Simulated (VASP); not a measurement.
# AlPt (P2_13) in VASP: a series of runs

The runs below take AlPt through equation of state, relaxation of the atoms, band structure, with r2SCAN, PBE.

Everything below comes from runs of VASP 6.6.1. Logs are shortened: lines on timing, memory, paths and dates and some standing lists are left out, and cuts for length are marked.

### 1 The structure

It takes space group P2_13 (No. 198, cubic). The conventional cell has a = 4.879 Å, b = 4.879 Å, c = 4.879 Å, α = 90.00°, β = 90.00°, γ = 90.00°. Pt (site symmetry 3) is surrounded by 7 Al at 2.60 to 2.63 Å. Around Al (site symmetry 3) lie 7 Pt at 2.60 to 2.63 Å.

The cell is a database's computed one.

### 2 Equation of state, r2SCAN, 13.65 Å³/atom (volume scaled by 0.94)

INCAR

```
ALGO = Normal
EDIFF = 1E-6
ENCUT = 520
ISIF = 2
ISMEAR = -1
LASPH = True
LCHARG = False
LMIXTAU = True
LREAL = False
LWAVE = False
METAGGA = R2SCAN
NELM = 100
PREC = Accurate
SIGMA = 0.05
```

KPOINTS

```
k-points
0
Gamma
  6 6 6
```

POSCAR

```
AlPt
1.0
    4.7793340811      0.0000000000      0.0000000000
    0.0000000000      4.7793340811      0.0000000000
    0.0000000000      0.0000000000      4.7793340811
Pt Al
4 4
Direct
    0.8449369400      0.6550630600      0.3449369400
    0.6550630600      0.3449369400      0.8449369400
    0.3449369400      0.8449369400      0.6550630600
    0.1550630600      0.1550630600      0.1550630600
    0.1559679000      0.3440321000      0.6559679000
    0.3440321000      0.6559679000      0.1559679000
    0.6559679000      0.1559679000      0.3440321000
    0.8440321000      0.8440321000      0.8440321000
```

Potentials or basis: VASP PAW PBE potentials, release 64 (Pt, Al).

Started as:

```console
> cat potpaw_PBE.64/Pt/POTCAR potpaw_PBE.64/Al/POTCAR > POTCAR
> mpirun -np 1 vasp_std > vasp.out
```

OUTCAR:

```text
EDIFF = 1E-6
   ENCUT = 520
   ISIF = 2
   ISMEAR = -1
   LASPH = True
   LREAL = False
   METAGGA = R2SCAN
   NELM = 100
   PREC = Accurate

 Found     24 irreducible k-points:

 Following reciprocal coordinates:
            Coordinates               Weight
  0.000000  0.000000  0.000000      1.000000
  0.166667  0.000000  0.000000      6.000000
  0.333333  0.000000  0.000000      6.000000
  0.500000  0.000000  0.000000      3.000000
  0.166667  0.166667  0.000000     12.000000
  0.333333  0.166667  0.000000     12.000000
   k-points           NKPTS =     24   k-points in BZ     NKDIM =     24   number of bands    NBANDS=     31
   number of dos      NEDOS =    301   number of ions     NIONS =      8
   total plane-waves  NPLWV =  46656
   dimension x,y,z NGX =    36 NGY =   36 NGZ =   36
   dimension x,y,z NGXF=    72 NGYF=   72 NGZF=   72
   ions per type =               4   4
   NGX,Y,Z   is equivalent  to a cutoff of  12.52, 12.52, 12.52 a.u.
   NGXF,Y,Z  is equivalent  to a cutoff of  25.04, 25.04, 25.04 a.u.
 SYSTEM =  unknown system
   PREC   = accura    normal or accurate (medium, high low for compatibility)
   ISTART =      0    job   : 0-new  1-cont  2-samecut
   ICHARG =      2    charge: 1-file 2-atom 10-const
   ISPIN  =      1    spin polarized calculation?
   LNONCOLLINEAR =      F non collinear calculations
   LSORBIT =      F    spin-orbit coupling
   LASPH  =      T    aspherical Exc in radial PAW
   ENCUT  =  520.0 eV  38.22 Ry    6.18 a.u.   8.89  8.89  8.89*2*pi/ulx,y,z
   NELM   =    100;   NELMIN=  2; NELMDL= -5     # of ELM steps
   EDIFF  = 0.1E-05   stopping-criterion for ELM
   LREAL  =      F    real-space projection
   EDIFFG = 0.1E-04   stopping-criterion for IOM
   NSW    =      0    number of steps for IOM
   IBRION =     -1    ionic relax: 0-MD 1-quasi-New 2-CG
   NFREE  =      0    steps in history (QN), initial steepest desc. (CG)
   ISIF   =      2    stress and relaxation
   ISYM   =      2    0-nonsym 1-usesym 2-fastsym
   POTIM  = 0.5000    time-step for ionic-motion
   TEBEG  =    0.0;   TEEND  =   0.0 temperature during run
   PSTRESS=    0.0 pullay stress
   NELECT =      52.0000    total number of electrons
   NUPDOWN=      -1.0000    fix difference up-down
   EMIN   =  10.00;   EMAX   =-10.00  energy-range for DOS
   EFERMI =   0.00;   METHOD = LEGACY
   ISMEAR =    -1;   SIGMA  =   0.05  broadening in eV -4-tet -1-fermi 0-gaus
   EFERMI_NEDOS =   21; number of points for ismear=-14 and -15
   IALGO  =     38    algorithm
   IMIX   =      4    mixing-type and parameters
     AMIX     =   0.40;   BMIX     =  1.00
     AMIX_MAG =   1.60;   BMIX_MAG =  1.00
  volume/ion in A,a.u.               =      13.65        92.09
  Fermi-wavevector in a.u.,A,eV,Ry     =   1.278523  2.416058 22.240371  1.634621
  Thomas-Fermi vector in A             =   2.411061
   LORBIT       =      0    0 simple, 1 ext, 2 COOP (PROOUT), +10 PAW based schemes
   METAGGA = R2SCAN    functional components
   LHFCALC =     F    Hartree Fock is set to
   AEXX    =    0.0000 exact exchange contribution
   IVDW    =     0    specifies the selected vdW correction
   LEPSILON=     F    determine dielectric tensor
   LRPA    =     F    only Hartree local field effects (RPA)
 non-spin polarized calculation
  energy-cutoff  :      520.00
  volume of cell :      109.17
 maximum number of plane-waves:      3016
   NGX = 17   NGY = 17   NGZ = 17

 number of electron      52.0000006 magnetization

 Free energy of the ion-electron system (eV)
  ---------------------------------------------------
  ext. energy  EPLUGINS =         0.00000000
  ---------------------------------------------------
  free energy    TOTEN  =      -241.64275021 eV

  energy without entropy =     -241.63177605  energy(sigma->0) =     -241.63726313

 E-fermi :  11.3769     XC(G=0): -13.5169

 val. band max:       11.3312519256   @ k =  -0.3333   0.5000   0.0000
 cond. band min:      11.6637278543   @ k =   0.3333   0.3333   0.3333
 fundamental gap:      0.3324759288
 Fermi energy:        11.3768959868

 k-point     1 :       0.0000    0.0000    0.0000
  band No.  band energies     occupation
      1      -0.9889      2.00000
      2       3.6726      2.00000
      3       3.6726      2.00000
      4       3.6726      2.00000
      5       5.2135      2.00000
      6       5.2135      2.00000
[... 23 lines left out ...]
     30      16.1294      0.00000
     31      16.1884      0.00000

 k-point     2 :       0.1667    0.0000    0.0000
  band No.  band energies     occupation
      1      -0.7629      2.00000
      2       3.1878      2.00000
      3       3.7158      2.00000
      4       3.8325      2.00000
      5       4.9565      2.00000
      6       5.1116      2.00000
[... 23 lines left out ...]
     30      15.3960      0.00000
     31      15.5398      0.00000

 k-point     3 :       0.3333    0.0000    0.0000
  band No.  band energies     occupation
      1      -0.1034      2.00000
      2       2.1494      2.00000
      3       3.7888      2.00000
      4       3.8959      2.00000
      5       4.6855      2.00000
      6       4.9554      2.00000
[... 23 lines left out ...]
     30      14.7772      0.00000
     31      15.4188      0.00000

 k-point     4 :       0.5000    0.0000    0.0000
  band No.  band energies     occupation
      1       0.9232      2.00000
      2       0.9232      2.00000
      3       3.8561      2.00000
      4       3.8561      2.00000
      5       4.7460      2.00000
      6       4.7460      2.00000
[... 23 lines left out ...]
     30      14.5881      0.00000
     31      16.3521      0.00000

 k-point     5 :       0.1667    0.1667    0.0000
  band No.  band energies     occupation
      1      -0.5405      2.00000
      2       3.2202      2.00000
      3       3.3724      2.00000
      4       3.9426      2.00000
      5       4.8674      2.00000
      6       5.0734      2.00000
[... 23 lines left out ...]
     30      15.2699      0.00000
     31      15.6750      0.00000

 k-point     6 :       0.3333    0.1667    0.0000
  band No.  band energies     occupation
      1       0.1074      2.00000
      2       2.2948      2.00000
      3       3.5661      2.00000
      4       3.9847      2.00000
      5       4.6386      2.00000
      6       4.7634      2.00000
[... 23 lines left out ...]
     30      14.9093      0.00000
     31      15.4514      0.00000

 [... further k-points ...]
[... 5 lines left out ...]
  --------------------------------------------------------------------------------------
  -------------------------------------------------------------------------------------
  Total        9.8784560      9.8784560      9.8784560      0.0000000     -0.0000000      0.0000000
  in kB      144.9764578    144.9764578    144.9764578      0.0000000     -0.0000000      0.0000000
  external PRESSURE =     144.9764578 kB  Pullay stress =       0.0000000 kB

 VOLUME and BASIS-vectors are now :
 -----------------------------------------------------------------------------
  energy-cutoff  :      520.00
  volume of cell :      109.17
      direct lattice vectors                 reciprocal lattice vectors
     4.779334081  0.000000000  0.000000000     0.209234170  0.000000000  0.000000000
     0.000000000  4.779334081  0.000000000     0.000000000  0.209234170  0.000000000
     0.000000000  0.000000000  4.779334081     0.000000000  0.000000000  0.209234170

 POSITION                                       TOTAL-FORCE (eV/Angst)
 -----------------------------------------------------------------------------------
      4.03824      3.13077      1.64857        -0.000097      0.000097     -0.000097
      3.13077      1.64857      4.03824         0.000097     -0.000097     -0.000097
      1.64857      4.03824      3.13077        -0.000097     -0.000097      0.000097
      0.74110      0.74110      0.74110         0.000097      0.000097      0.000097
      0.74542      1.64424      3.13509        -0.043816      0.043816     -0.043816
      1.64424      3.13509      0.74542         0.043816     -0.043816     -0.043816
      3.13509      0.74542      1.64424        -0.043816     -0.043816      0.043816
      4.03391      4.03391      4.03391         0.043816      0.043816      0.043816
 -----------------------------------------------------------------------------------
    total drift:                               -0.000000     -0.000000     -0.000000

  FREE ENERGIE OF THE ION-ELECTRON SYSTEM (eV)
  ---------------------------------------------------
  free  energy   TOTEN  =      -241.6427502125 eV

  energy  without entropy=     -241.6317760524  energy(sigma->0) =     -241.63726313
```

Wall time 3.6 min (1 thread of Intel Xeon Platinum 8259CL at 2.50GHz (Skylake/Cascade Lake), shared host); peak memory 0.25 GiB.

Results:

* Free energy: -241.6428 eV
* Pressure: 14.5 GPa
* Largest force: 0.076 eV/Å
* Band gap on the k mesh: none (metal or under the smearing width)

Caveat: the PAW data sets were made with another functional, which shifts forces and pressure a little.

### 3 Equation of state, r2SCAN, 13.94 Å³/atom (volume scaled by 0.96)

INCAR

```
SYSTEM = AlPt
  PREC = Accurate
  ENCUT = 520
  EDIFF = 1E-6
  ISMEAR = -1
  SIGMA = 0.05
  LREAL = .FALSE.
  LASPH = .TRUE.
  NELM = 100
  ALGO = Normal
  ISIF = 2
  LWAVE = .FALSE.
  LCHARG = .FALSE.
  METAGGA = R2SCAN
  LMIXTAU = .TRUE.
```

KPOINTS

```
regular mesh
0
G
  6 6 6
  0 0 0
```

POSCAR, as its differences from that of step 2:

```diff
@@ -2,5 +2,5 @@
 1.0
-    4.7793340811      0.0000000000      0.0000000000
-    0.0000000000      4.7793340811      0.0000000000
-    0.0000000000      0.0000000000      4.7793340811
+    4.8129924723      0.0000000000      0.0000000000
+    0.0000000000      4.8129924723      0.0000000000
+    0.0000000000      0.0000000000      4.8129924723
 Pt Al
```

Potentials or basis: VASP PAW PBE potentials, release 64 (Pt, Al).

Started as:

```console
> cat potpaw_PBE.64/Pt/POTCAR potpaw_PBE.64/Al/POTCAR > POTCAR
> mpirun -np 1 vasp_std > vasp.out
```

Wall time 3.5 min (1 thread of Intel Xeon Platinum 8259CL at 2.50GHz (Skylake/Cascade Lake), shared host); peak memory 0.25 GiB.

The run converged. Its results:

| Item | Value |
| --- | --- |
| Free energy | -241.8129 eV |
| Pressure | 9.0 GPa |
| Largest force | 0.053 eV/Å |
| Band gap on the k mesh | none (metal or under the smearing width) |

Caveat: the PAW data sets were made with another functional, which shifts forces and pressure a little.

### 4 Equation of state, r2SCAN, 14.23 Å³/atom (volume scaled by 0.98)

INCAR

```
SYSTEM = AlPt
PREC     = Accurate       ! precision mode
ENCUT    = 520            ! plane-wave cutoff, eV
EDIFF    = 1E-7           ! SCF threshold, eV
ISMEAR   = -1             ! smearing method
SIGMA    = 0.05           ! smearing width, eV
LREAL    = .FALSE.        ! projectors in reciprocal space
LASPH    = .TRUE.         ! aspherical terms in the spheres
NELM     = 60             ! most SCF steps
ALGO     = Normal         ! electronic algorithm
ISIF     = 2              ! what is computed and relaxed
LWAVE    = .FALSE.        ! write WAVECAR
LCHARG   = .FALSE.        ! write CHGCAR
METAGGA  = R2SCAN         ! meta-GGA
LMIXTAU  = .TRUE.
```

KPOINTS

```
Automatic mesh
0
G
  6 6 6
  0 0 0
```

POSCAR, as its differences from that of step 3:

```diff
@@ -2,5 +2,5 @@
 1.0
-    4.8129924723      0.0000000000      0.0000000000
-    0.0000000000      4.8129924723      0.0000000000
-    0.0000000000      0.0000000000      4.8129924723
+    4.8461865728      0.0000000000      0.0000000000
+    0.0000000000      4.8461865728      0.0000000000
+    0.0000000000      0.0000000000      4.8461865728
 Pt Al
```

Started as:

```console
> cat potpaw_PBE.64/Pt/POTCAR potpaw_PBE.64/Al/POTCAR > POTCAR
> mpirun -np 1 vasp_std > vasp.out
```

Run time: 3.8 min. Hardware: 1 thread of Intel Xeon Platinum 8259CL at 2.50GHz (Skylake/Cascade Lake), shared host; peak memory 0.25 GiB.

Results (log left out):

- Free energy: -241.9082 eV
- Pressure: 4.2 GPa
- Largest force: 0.032 eV/Å
- Band gap on the k mesh: none (metal or under the smearing width)

Caveat: the PAW data sets were made with another functional, which shifts forces and pressure a little.

### 5 Equation of state, r2SCAN, 14.81 Å³/atom (volume scaled by 1.02)

INCAR

```
ALGO = Normal
EDIFF = 1E-6
ENCUT = 520
ISIF = 2
ISMEAR = -1
LASPH = T
LCHARG = F
LMIXTAU = T
LREAL = F
LWAVE = F
METAGGA = R2SCAN
NELM = 80
PREC = Accurate
SIGMA = 0.05
```

KPOINTS

```
k-points
0
Gamma
  6 6 6
```

POSCAR, as its differences from that of step 4:

```diff
@@ -2,5 +2,5 @@
 1.0
-    4.8461865728      0.0000000000      0.0000000000
-    0.0000000000      4.8461865728      0.0000000000
-    0.0000000000      0.0000000000      4.8461865728
+    4.9112438201      0.0000000000      0.0000000000
+    0.0000000000      4.9112438201      0.0000000000
+    0.0000000000      0.0000000000      4.9112438201
 Pt Al
```

Started as:

```console
> cat potpaw_PBE.64/Pt/POTCAR potpaw_PBE.64/Al/POTCAR > POTCAR
> mpirun -np 1 vasp_std > vasp.out
```

Run time: 4.5 min. Hardware: 1 thread of Intel Xeon Platinum 8259CL at 2.50GHz (Skylake/Cascade Lake), shared host; peak memory 0.3 GiB.

Results (log left out):

```yaml
Free_energy: -241.9060 eV
Pressure: -4.0 GPa
Largest_force: 0.007 eV/Å
Band_gap_on_the_k_mesh: none (metal or under the smearing width)
```

Caveat: the PAW data sets were made with another functional, which shifts forces and pressure a little.

### 6 Relaxation of the atoms, PBE, 14.51 Å³/atom (strain = -0.04)

INCAR

```
SYSTEM = AlPt
PREC = Accurate
ENCUT = 520
EDIFF = 1E-7
ISMEAR = -1
SIGMA = 0.05
LREAL = .False.
LASPH = .True.
NELM = 60
ALGO = Fast
ISIF = 2
LWAVE = .False.
LCHARG = .False.
GGA = PE
IBRION = 2
NSW = 40
EDIFFG = -0.01
```

KPOINTS

```
Automatic mesh
0
Gamma
  5 5 5
  0 0 0
```

POSCAR, as its differences from that of step 5:

```diff
@@ -2,5 +2,5 @@
 1.0
-    4.9112438201      0.0000000000      0.0000000000
-    0.0000000000      4.9112438201      0.0000000000
-    0.0000000000      0.0000000000      4.9112438201
+    4.8789320700     -0.0975786414      0.0000000000
+   -0.0975786414      4.8789320700      0.0000000000
+    0.0000000000      0.0000000000      4.8789320700
 Pt Al
```

Potentials or basis: VASP PAW PBE potentials, release 64 (Pt, Al).

Started as:

```console
> cat potpaw_PBE.64/Pt/POTCAR potpaw_PBE.64/Al/POTCAR > POTCAR
> mpirun -np 1 vasp_std > vasp.out
```

It took 5.1 min on 1 thread of Intel Xeon Platinum 8559C (Emerald Rapids), shared host; peak memory 0.28 GiB.

It converged, with:

| Item | Value |
| --- | --- |
| Free energy | -47.6218 eV |
| Energy gained by relaxing | 0.5 meV/atom |
| Ionic steps | 7 |
| Pressure after relaxing | 4.6 GPa |
| Largest force after relaxing | 0.005 eV/Å |
| Band gap on the k mesh | none (metal or under the smearing width) |

### 7 Relaxation of the atoms, PBE, 14.52 Å³/atom (strain = -0.02)

INCAR is that of step 6.

KPOINTS is that of step 6.

POSCAR, as its differences from that of step 6:

```diff
@@ -2,4 +2,4 @@
 1.0
-    4.8789320700     -0.0975786414      0.0000000000
-   -0.0975786414      4.8789320700      0.0000000000
+    4.8789320700     -0.0487893207      0.0000000000
+   -0.0487893207      4.8789320700      0.0000000000
     0.0000000000      0.0000000000      4.8789320700
```

Started as:

```console
> cat potpaw_PBE.64/Pt/POTCAR potpaw_PBE.64/Al/POTCAR > POTCAR
> mpirun -np 1 vasp_std > vasp.out
```

Run time: 3.9 min. Hardware: 1 thread of Intel Xeon Platinum 8559C (Emerald Rapids), shared host; peak memory 0.28 GiB.

It converged, with:

- Free energy: -47.6538 eV
- Energy gained by relaxing: 0.1 meV/atom
- Ionic steps: 5
- Pressure after relaxing: 4.4 GPa
- Largest force after relaxing: 0.008 eV/Å
- Band gap on the k mesh: none (metal or under the smearing width)

### 8 Band structure, PBE

POSCAR, as its differences from that of step 7:

```diff
@@ -2,4 +2,4 @@
 1.0
-    4.8789320700     -0.0487893207      0.0000000000
-   -0.0487893207      4.8789320700      0.0000000000
+    4.8789320700      0.0000000000      0.0000000000
+    0.0000000000      4.8789320700      0.0000000000
     0.0000000000      0.0000000000      4.8789320700
```

INCAR.step1

```
SYSTEM = AlPt
PREC = Accurate
ENCUT = 600
EDIFF = 1E-7
ISMEAR = -1
SIGMA = 0.05
LREAL = .False.
LASPH = .True.
NELM = 100
ALGO = Fast
ISIF = 2
LWAVE = .False.
LCHARG = .True.
LMAXMIX = 4
GGA = PE
```

KPOINTS.step1

```
regular mesh
0
Gamma
  5 5 5
  0 0 0
```

INCAR.step2

```
SYSTEM = AlPt
PREC = Accurate
ENCUT = 600
EDIFF = 1E-7
ISMEAR = 0
SIGMA = 0.05
LREAL = .False.
LASPH = .True.
NELM = 100
ALGO = Fast
ISIF = 2
LWAVE = .False.
LCHARG = .False.
LMAXMIX = 4
GGA = PE
ICHARG = 11
```

KPOINTS.step2

```
path GXMGRX,MR
10
line-mode
reciprocal
 0.0000000000  0.0000000000  0.0000000000  G
 0.0000000000  0.5000000000  0.0000000000  X

 0.0000000000  0.5000000000  0.0000000000  X
 0.5000000000  0.5000000000  0.0000000000  M

 0.5000000000  0.5000000000  0.0000000000  M
 0.0000000000  0.0000000000  0.0000000000  G

 0.0000000000  0.0000000000  0.0000000000  G
 0.5000000000  0.5000000000  0.5000000000  R

 0.5000000000  0.5000000000  0.5000000000  R
 0.0000000000  0.5000000000  0.0000000000  X

 0.5000000000  0.5000000000  0.0000000000  M
 0.5000000000  0.5000000000  0.5000000000  R
```

Started as:

```console
> cat potpaw_PBE.64/Pt/POTCAR potpaw_PBE.64/Al/POTCAR > POTCAR
> cp INCAR.step1 INCAR
> cp KPOINTS.step1 KPOINTS
> mpirun -np 1 vasp_std > vasp.out
> cp INCAR.step2 INCAR
> cp KPOINTS.step2 KPOINTS
> mpirun -np 1 vasp_std > vasp.out
```

Wall time 3.6 min (1 thread of Intel Xeon Platinum 8488C (Sapphire Rapids), shared host); peak memory 0.36 GiB.

The run converged. Its results:

```yaml
Band_gap_along_the_path: none (metal or under the smearing width)
```

Levels at the corners of the path, in eV from the Fermi level:
| point | band 22 | band 23 | band 24 | band 25 | band 26 | band 27 | band 28 | band 29 | band 30 | band 31 |
| --- | --- | --- | --- | --- | --- | --- | --- | --- | --- | --- |
| Γ | -1.77 | -1.77 | -1.77 | -0.26 | -0.26 | -0.26 | 4.15 | 4.15 | 4.16 | 4.34 |
| X | -2.35 | -1.54 | -1.54 | -0.71 | -0.71 | 1.20 | 1.20 | 2.67 | 2.67 | 4.45 |
| X | -2.35 | -1.54 | -1.54 | -0.71 | -0.71 | 1.20 | 1.20 | 2.67 | 2.67 | 4.45 |
| M | -2.42 | -2.22 | -2.22 | 0.33 | 0.33 | 1.26 | 1.26 | 2.76 | 2.77 | 3.19 |
| M | -2.42 | -2.22 | -2.22 | 0.33 | 0.33 | 1.26 | 1.26 | 2.76 | 2.77 | 3.19 |
| Γ | -1.77 | -1.77 | -1.77 | -0.26 | -0.26 | -0.26 | 4.15 | 4.15 | 4.24 | 4.32 |
| Γ | -1.77 | -1.77 | -1.77 | -0.26 | -0.26 | -0.26 | 4.15 | 4.15 | 4.16 | 4.32 |
| R | -2.52 | -2.52 | -2.52 | -0.84 | -0.84 | -0.84 | -0.84 | 6.48 | 6.48 | 6.48 |
| R | -2.52 | -2.52 | -2.52 | -0.84 | -0.84 | -0.84 | -0.84 | 6.48 | 6.48 | 6.48 |
| X | -2.35 | -1.54 | -1.54 | -0.71 | -0.71 | 1.20 | 1.20 | 2.67 | 2.67 | 4.45 |
| M | -2.42 | -2.22 | -2.22 | 0.33 | 0.33 | 1.26 | 1.26 | 2.76 | 2.77 | 3.19 |
| R | -2.52 | -2.52 | -2.52 | -0.84 | -0.84 | -0.84 | -0.84 | 6.48 | 6.48 | 6.48 |

Caveat: the log is that of the step along the path at fixed density, whose energy, stress, charges and moments have no meaning; spin-orbit coupling is left out, which moves the levels of the heavy elements.
